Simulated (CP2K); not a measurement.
The system is AlAs.

```
As Al
1.0
     4.00279    0.00000    0.00000
     2.00140    3.46652    0.00000
     2.00140    1.15551    3.26826
As Al
1 1
Direct
  0.75000 0.75000 0.75000
  0.00000 0.00000 0.00000
```

Base run:

| Property | Result |
| --- | --- |
| Program | CP2K 2026.2 |
| Functional | HLE16 |
| Potentials or basis | POTENTIAL_UZH As GTH-PBE-q5, Al GTH-PBE-q3; TZVP-MOLOPT-PBE-GTH basis |
| Density cutoff | 9184 eV |
| k mesh | 8 × 8 × 8 |
| Occupations | fermi-dirac, width 0.05 eV |
| Spin | no spin polarisation |

Its results: band gap on the k mesh 2.40 eV, indirect (least direct gap 2.49 eV); pressure -7.4 GPa.

After a change of settings the same cell gave: band gap on the k mesh 1.47 eV, indirect (least direct gap 2.06 eV); pressure 2.9 GPa. Which change was it?
A. functional from HLE16 to MS2
B. functional from HLE16 to LDA
C. functional from HLE16 to PBE
D. functional from HLE16 to PBEsol

C.

Caveats: the basis of atomic orbitals isn't converged, which shifts pressures, moduli and gaps; the potentials were made for a functional far from this one (some runs); the potentials were made for another functional, which shifts forces and pressure (some runs).

Timing: 7 timed runs behind this (inputs of 2 atoms) needed 31 to 78 s of wall time each (median 34 s), on one thread of Arm Neoverse V1. Launch command: `OMP_NUM_THREADS=1 cp2k.psmp -i alas_charges.inp -o alas_charges.out`. The hosts were shared with other jobs.
